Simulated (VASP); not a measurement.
# SiO2 (P3_121) in VASP: Born charges and dielectric tensor with LDA

Aim: the Born charges and dielectric tensor of SiO2 with LDA.

Program: VASP 6.6.1. These are calculated values, not measurements. Logs are shortened: lines on timing, memory, paths and dates and some standing lists are left out, and cuts for length are marked.

## (1) The crystal as given

Symmetry: P3_121, No. 152, trigonal system. The conventional cell has a = 4.861 Å, b = 4.861 Å, c = 5.363 Å, α = 90.00°, β = 90.00°, γ = 120.00°. Around Si (site symmetry 2) lie 4 O at 1.61 Å. Around O (site symmetry 1) lie 2 Si at 1.61 Å.

## (2) Born charges and dielectric tensor, LDA

Contents of INCAR:

```
SYSTEM = SiO2
  PREC = Accurate
  ENCUT = 600
  EDIFF = 1E-8
  ISMEAR = 0
  SIGMA = 0.02
  LREAL = .False.
  LASPH = .True.
  NELM = 100
  ALGO = Normal
  ISIF = 2
  LWAVE = .False.
  LCHARG = .False.
  LEPSILON = .True.
  IBRION = 8
  NSW = 1
```

Contents of KPOINTS:

```
regular mesh
0
Gamma
  6 6 4
  0 0 0
```

Contents of POSCAR:

```
SiO2
1.0
    4.8609400000      0.0000000000      0.0000000000
   -2.4304700000      4.2097000000      0.0000000000
    0.0000000000      0.0000000000      5.3631000000
Si O
3 6
Direct
    0.5363600000      0.0000000000      0.3333300000
    1.0000000000      0.5363600000      0.6666700000
    0.4636400000      0.4636400000      0.0000000000
    0.4110000000      0.1332600000      0.1111200000
    0.8667400000      0.2777400000      0.4444500000
    0.7222600000      0.5890000000      0.7777900000
    0.1332600000      0.4110000000      0.8888800000
    0.2777400000      0.8667400000      0.5555500000
    0.5890000000      0.7222600000      0.2222100000
```

Potentials or basis: VASP PAW LDA potentials, release 64 (Si, O).

Launch:

```
cat potpaw_LDA.64/Si/POTCAR potpaw_LDA.64/O/POTCAR > POTCAR
mpirun -np 1 vasp_std > vasp.out
```

OUTCAR:

```text
SYSTEM = SiO2
   PREC = Accurate
   ENCUT = 600
   EDIFF = 1E-8
   ISMEAR = 0
   LREAL = .False.
   LASPH = .True.
   NELM = 100
   ISIF = 2
   LEPSILON = .True.
   IBRION = 8
   NSW = 1

 ion  position               nearest neighbor table
   1  0.536  0.000  0.333-   9 1.61   5 1.61   4 1.61   8 1.61   3 3.03   3 3.03   2 3.03   2 3.03

   2  0.000  0.536  0.667-   6 1.61   8 1.61   7 1.61   5 1.61   3 3.03   3 3.03   1 3.03   1 3.03

   3  0.464  0.464  0.000-   7 1.61   4 1.61   6 1.61   9 1.61   2 3.03   2 3.03   1 3.03   1 3.03

   4  0.411  0.133  0.111-   3 1.61   1 1.61
   5  0.867  0.278  0.444-   1 1.61   2 1.61
   6  0.722  0.589  0.778-   2 1.61   3 1.61
   7  0.133  0.411  0.889-   3 1.61   2 1.61
   8  0.278  0.867  0.556-   2 1.61   1 1.61
   9  0.589  0.722  0.222-   1 1.61   3 1.61

  LATTYP: Found a hexagonal cell.
 ALAT       =     4.8609400000
 C/A-ratio  =     1.1033051221

  Lattice vectors:

 A1 = (   4.8609400000,   0.0000000000,   0.0000000000)
 A2 = (  -2.4304700000,   4.2097000000,   0.0000000000)
 A3 = (   0.0000000000,   0.0000000000,   5.3631000000)

Analysis of symmetry for initial positions (statically):
=====================================================================
 Subroutine PRICEL returns:
 Original cell was already a primitive cell.

 Routine SETGRP: Setting up the symmetry group for a
[... 1126 lines left out ...]
  1Y     0.006109  -46.748278   -1.887046    2.435114    6.848737    1.685032   -2.431494    6.849869    1.688434   -4.252334    4.416064   -5.539026    9.606377   13.547090    6.007186    1.049468   -1.446424   -1.212804   -1.046209   -1.441379   -1.222760    4.246308    4.431297   -5.524524   -9.613339   13.543025    6.005507
  1Z    -0.005117   -1.906234  -48.523435   -1.041204   -1.552055    6.409280    1.040716   -1.557350    6.421843    9.818290   -5.818392   14.484771    5.636718    7.500820    6.428316    1.276272    0.840380   -3.064559   -1.282554    0.834671   -3.064292   -9.813352   -5.836894   14.479268   -5.629768    7.495055    6.428807
  2X     2.180829    2.437562   -1.049819  -45.896656   -1.478382    1.633941    9.176235    1.607883   -1.871098   -0.421325   -1.228078    1.445300    2.340114    0.098873   -0.135713   20.687465   -3.482255   -7.630592    9.059439   -4.510837    9.714843    4.667023    6.484567   -2.776264   -1.793124    0.070667    0.669403
  2Y     5.649931    6.844496   -1.551723   -1.481067  -44.177062    0.944021   -1.597906   -0.146542   -0.136030   -0.720575   -1.126372   -0.057814   -0.624280   11.614869   11.284111   -2.761229    2.923669    1.205567   -3.790241    4.863805   -5.748560    5.774331   18.954227   -7.205740   -0.448964    0.248910    1.266167
  2Z     0.823516    1.677737    6.409280    1.648287    0.957549  -48.523435    1.869062   -0.122612    6.421843   -1.364123    0.693390   -3.064292    0.148220   11.417064   14.479268   -9.305788    1.127997    6.428807    9.948017   -5.593698   14.484771   -3.677537   -8.631954    6.428316   -0.089654   -1.525474   -3.064559
  3X     2.179003   -2.436430    1.052595    9.175095   -1.608306    1.871232  -45.897428    1.480163   -1.635448    4.666504   -6.483888    2.774566   -1.789235   -0.072582   -0.676844    9.064904    4.505867   -9.708206   20.689354    3.486371    7.627028   -0.423176    1.230276   -1.439045    2.334978   -0.101472    0.134121
  3Y    -5.647504    6.839875   -1.552997    1.602768   -0.156225   -0.135076    1.480163  -44.188336    0.944227   -5.764431   18.958760   -7.205041    0.441581    0.245219    1.270890    3.784055    4.877861   -5.759908    2.766914    2.935892    1.199675    0.716113   -1.120842   -0.049281    0.620341   11.607795   11.287512
  3Z    -0.825982    1.681472    6.419254   -1.869187   -0.125414    6.419254   -1.650947    0.953175  -48.539115    3.678180   -8.625286    6.432781    0.080951   -1.530507   -3.067648   -9.954306   -5.593035   14.485170    9.308803    1.127244    6.432781    1.365933    0.695148   -3.067648   -0.133445   11.417204   14.485170
  4X     9.512241   -4.249554    9.803573   -0.418735   -0.720177   -1.370630    4.666067   -5.781671    3.694978  -18.146029   14.742520  -16.385294    1.372718    0.795720    2.147601   -0.266181    0.154863   -0.064257    2.280528   -1.353012    1.801839   -0.425059   -0.067090    0.343471    1.424449   -3.521599    0.028718
  4Y    -3.547813    4.440203   -5.853209   -1.244695   -1.116441    0.694178   -6.465287   18.926725   -8.615787   14.741523  -31.077537   17.431044    0.312537   -0.172946    0.289251    0.637844    1.468293   -1.725302   -1.028138    0.912602   -0.711896    0.065341    1.149434   -2.023699   -3.471312    5.469668    0.515420
  4Z     9.830032   -5.526586   14.471342    1.439724   -0.051885   -3.059746    2.781945   -7.220748    6.439907  -16.385730   17.428937  -25.572762    1.524774    0.815137    2.005344   -0.827418   -1.992972    1.998649    1.519808   -1.201268    1.282234   -0.339670   -2.029778    3.362268    0.456534   -0.220837   -0.927236
  5X    10.058715    9.577984    5.610357    2.332710   -0.596964    0.168601   -1.791966    0.451753    0.085190    1.380414    0.311267    1.525672  -15.078941  -12.972216   -6.902403    0.693776   -0.704677   -1.325340    0.755423    0.614241    1.581653    1.428033    3.476351   -0.457944    0.221836   -0.157740   -0.285786
  5Y     8.895381   13.534706    7.508221    0.104686   11.617288   11.414330   -0.073126    0.257404   -1.536072    0.795045   -0.178381    0.808813  -12.970514  -34.145811  -22.903643   -1.187193    0.506825    1.712747    0.747260   -0.031118    1.309404    3.525631    5.467517   -0.229908    0.162829    2.971571    1.916109
  5Z     4.862485    6.020684    6.440779   -0.129811   11.271030   14.468720   -0.675017    1.272342   -3.064702    2.139009    0.277960    1.997722   -6.904867  -22.900552  -25.570008   -1.467578    0.912158    2.007579    1.926744    0.721152    3.361870   -0.034513    0.509312   -0.929224    0.283546    1.915914    1.287264
  6X    -0.091461    1.054760    1.285732   20.664503   -2.772083   -9.306416    9.084914    3.793977   -9.971571   -0.264608    0.631807   -0.820077    0.690876   -1.191970   -1.462392  -40.612105   -1.771995   23.286209    7.487298   -0.027001    0.429119    2.286752    1.027865   -1.516329    0.753831   -0.745360   -1.924274
  6Y     0.530638   -1.443916    0.841831   -3.455845    2.927528    1.106540    4.495777    4.867443   -5.565676    0.150034    1.466172   -2.003322   -0.708458    0.510392    0.917457   -1.771733   -8.610255    5.475668    0.022558   -0.593034   -0.283509    1.349451    0.907562   -1.205532   -0.612422   -0.031893    0.716544
  6Z    -0.764585   -1.221108   -3.062189   -7.644341    1.201937    6.437694   -9.700003   -5.750261   14.474725   -0.056525   -1.726304    2.004116   -1.309753    1.713835    1.998792   23.287560    5.474110  -25.571151   -0.421971   -0.285069   -0.927552   -1.801343   -0.715206    1.285962   -1.589039    1.308067    3.359603
  7X    -0.091200   -1.055593   -1.286490    9.084566   -3.794732    9.970811   20.664629    2.771493    9.308975    2.285650   -1.025181    1.517440    0.756567    0.747554    1.924309    7.486376    0.028545   -0.432008  -40.611591    1.771017  -23.288365   -0.266419   -0.633820    0.823302    0.691422    1.190716    1.462026
  7Y    -0.531074   -1.443977    0.839912   -4.496473    4.867879   -5.563543    3.455108    2.928145    1.107946   -1.350055    0.907480   -1.204491    0.615122   -0.032194    0.714394   -0.021742   -0.592266   -0.282581    1.772015   -8.611949    5.474567   -0.150636    1.466193   -2.004503    0.707735    0.510690    0.918299
  7Z     0.764796   -1.220896   -3.059746    9.701177   -5.749770   14.471342    7.644320    1.201137    6.439907    1.800232   -0.715559    1.282234    1.588003    1.309052    3.362268    0.419517   -0.284952   -0.927236  -23.286758    5.475998  -25.572762    0.056458   -1.728062    2.005344    1.312254    1.713051    1.998649
  8X     9.509295    4.248092   -9.800793    4.666499    5.782182   -3.697127   -0.418889    0.719621    1.372872   -0.424029    0.066302   -0.343150    1.425696    3.524282   -0.029866    2.281931    1.352226   -1.802291   -0.267729   -0.156511    0.062383  -18.145539  -14.741016   16.383923    1.372765   -0.795179   -2.145951
  8Y     3.546443    4.440694   -5.853178    6.464785   18.926929   -8.612825    1.244499   -1.115675    0.694259   -0.066717    1.148336   -2.024455    3.475002    5.469854    0.511546    1.031657    0.911474   -0.710556   -0.640289    1.469764   -1.725678  -14.742718  -31.079210   17.429481   -0.312662   -0.172165    0.291405
  8Z    -9.825898   -5.523095   14.468720   -2.782819   -7.221380    6.440779   -1.439388   -0.051589   -3.064702    0.338836   -2.029187    3.361870   -0.458334   -0.224767   -0.929224   -1.517456   -1.203516    1.287264    0.828784   -1.991418    1.997722   16.380015   17.430069  -25.570008   -1.523740    0.814882    2.007579
  9X    10.058540   -9.579204   -5.611499   -1.792298   -0.451342   -0.086181    2.332239    0.597116   -0.165771    1.428973   -3.475219    0.460085    0.222952    0.157915    0.285856    0.752474   -0.613205   -1.582682    0.694929    0.704023    1.324889    1.378422   -0.311504   -1.525737  -15.076232   12.971419    6.901039
  9Y    -8.895443   13.533504    7.506327    0.072781    0.256923   -1.534393   -0.104684   11.620125   11.418477   -3.524778    5.465298   -0.229873   -0.163671    2.971365    1.915946   -0.746143   -0.030536    1.308199    1.185796    0.506634    1.711869   -0.795015   -0.177154    0.807741   12.971157  -34.146159  -22.904294
  9Z    -4.863077    6.019229    6.437694    0.675218    1.272705   -3.062189    0.129868   11.275585   14.474725    0.035892    0.507972   -0.927552   -0.281285    1.917613    1.285962   -1.927338    0.722115    3.359603    1.466759    0.912104    2.004116   -2.139100    0.277363    1.998792    6.903065  -22.904685  -25.571151

 Eigenvectors and eigenvalues of the dynamical matrix
   1 f  =   34.420842 THz   216.272531 2PiTHz 1148.155715 cm-1   142.353102 meV
   2 f  =   34.417349 THz   216.250579 2PiTHz 1148.039176 cm-1   142.338653 meV
   3 f  =   32.556290 THz   204.557204 2PiTHz 1085.960947 cm-1   134.641937 meV
   4 f  =   32.422866 THz   203.718874 2PiTHz 1081.510390 cm-1   134.090138 meV
   5 f  =   32.093437 THz   201.649013 2PiTHz 1070.521833 cm-1   132.727732 meV
   6 f  =   32.092198 THz   201.641227 2PiTHz 1070.480497 cm-1   132.722607 meV
[... 16 lines left out ...]
  23 f  =    3.914140 THz    24.593266 2PiTHz  130.561654 cm-1    16.187575 meV
  24 f  =    3.907439 THz    24.551161 2PiTHz  130.338123 cm-1    16.159860 meV
  25 f/i=    0.007042 THz     0.044248 2PiTHz    0.234908 cm-1     0.029125 meV
  26 f/i=    0.013611 THz     0.085519 2PiTHz    0.454005 cm-1     0.056289 meV
  27 f/i=    0.033020 THz     0.207470 2PiTHz    1.101422 cm-1     0.136559 meV

 MACROSCOPIC STATIC DIELECTRIC TENSOR IONIC CONTRIBUTION
 ------------------------------------------------------
           2.137408     0.000671    -0.000310
           0.000671     2.138185     0.000179
          -0.000310     0.000179     2.310814
 ------------------------------------------------------

 ELASTIC MODULI CONTR FROM IONIC RELAXATION (kBar)
 Direction    XX          YY          ZZ          XY          YZ          ZX
 --------------------------------------------------------------------------------
 XX       -2832.7897   -836.6380  -1373.6442     -0.0296    382.3113     -0.2612
 YY        -836.6380  -2833.0849  -1373.4632     -0.2202   -383.7071     -1.2063
 ZZ       -1373.6442  -1373.4632  -2169.8125      0.1582     -0.8517     -0.2875
 XY          -0.0296     -0.2202      0.1582   -998.3602     -0.4412    384.1909
 YZ         382.3113   -383.7071     -0.8517     -0.4412  -1285.6494      1.3871
 ZX          -0.2612     -1.2063     -0.2875    384.1909      1.3871  -1289.1656
 --------------------------------------------------------------------------------

 PIEZOELECTRIC TENSOR IONIC CONTR  for field in x, y, z        (C/m^2)
          XX          YY          ZZ          XY          YZ          ZX
  --------------------------------------------------------------------------------
  x    -0.33864     0.33897    -0.00135    -0.00001    -0.14572     0.00049
  y     0.00059    -0.00002    -0.00235     0.33828    -0.00094     0.14851
  z    -0.00057     0.00057     0.00000     0.00219    -0.00081     0.00048
```

Wall time 2.6 h (1 thread of Intel Xeon Platinum 8488C (Sapphire Rapids), shared host); peak memory 0.82 GiB.

What came out:

- Band gap on the k mesh: 5.83 eV, indirect (least direct gap 6.12 eV)
- Electronic dielectric tensor (diagonal): 2.52, 2.52, 2.55
- Born charges (mean of the diagonal): Si +3.34; O -1.67 e
- Highest phonon frequency at Γ, LO-TO splitting left out: 1148 cm⁻¹

Levels at points of the mesh, in eV from the valence-band top:
```csv
k point,band 22,band 23,band 24,band 25,band 26,band 27
"(0.00, 0.00, 0.00)",-0.87,-0.29,-0.29,5.83,9.03,9.03
"(0.50, 0.00, 0.00)",-0.73,-0.28,-0.05,8.16,8.86,9.40
"(0.50, 0.50, 0.00)",-0.73,-0.28,-0.05,8.16,8.86,9.40
"(0.00, 0.00, 0.50)",-0.30,-0.30,-0.07,7.81,7.81,8.79
"(0.50, 0.00, 0.50)",-0.90,-0.59,-0.16,8.81,9.27,9.41
"(0.50, 0.50, 0.50)",-0.90,-0.59,-0.16,8.81,9.27,9.41
```

Phonon frequencies in cm⁻¹ (negative: imaginary):
```tsv
q point	frequencies
(0.000, 0.000, 0.000)	-1 0 0 130 131 229 256 256 337 341 375 375 437 437 458 485 694 695 771 794 794 1070 1071 1082 1086 1148 1148
```

Electronic dielectric tensor:
```
2.52 0.00 0.00
0.00 2.52 0.00
0.00 0.00 2.55
```

Born effective charge tensors (e):
atom 1, Si
```
 2.99  0.00  0.00
 0.00  3.62 -0.32
 0.00  0.27  3.43
```
atom 2, Si
```
 3.46  0.27  0.28
 0.27  3.14  0.16
-0.24 -0.14  3.43
```
atom 3, Si
```
 3.46 -0.27 -0.28
-0.27  3.14  0.16
 0.24 -0.14  3.43
```
atom 4, O
```
-1.42  0.49 -0.43
 0.55 -1.88  0.60
-0.50  0.56 -1.71
```
atom 5, O
```
-1.31 -0.49 -0.30
-0.43 -1.99 -0.67
-0.23 -0.71 -1.71
```
atom 6, O
```
-2.22 -0.09  0.73
-0.03 -1.08  0.07
 0.73  0.15 -1.71
```
atom 7, O
```
-2.22  0.09 -0.73
 0.03 -1.08  0.07
-0.73  0.15 -1.71
```
atom 8, O
```
-1.42 -0.49  0.43
-0.55 -1.88  0.60
 0.50  0.56 -1.71
```
atom 9, O
```
-1.31  0.49  0.30
 0.43 -1.99 -0.67
 0.23 -0.71 -1.71
```

Caveat: the cell was measured hot, at 923 K. A hybrid or GW would open this gap; LDA tends to underestimate it.
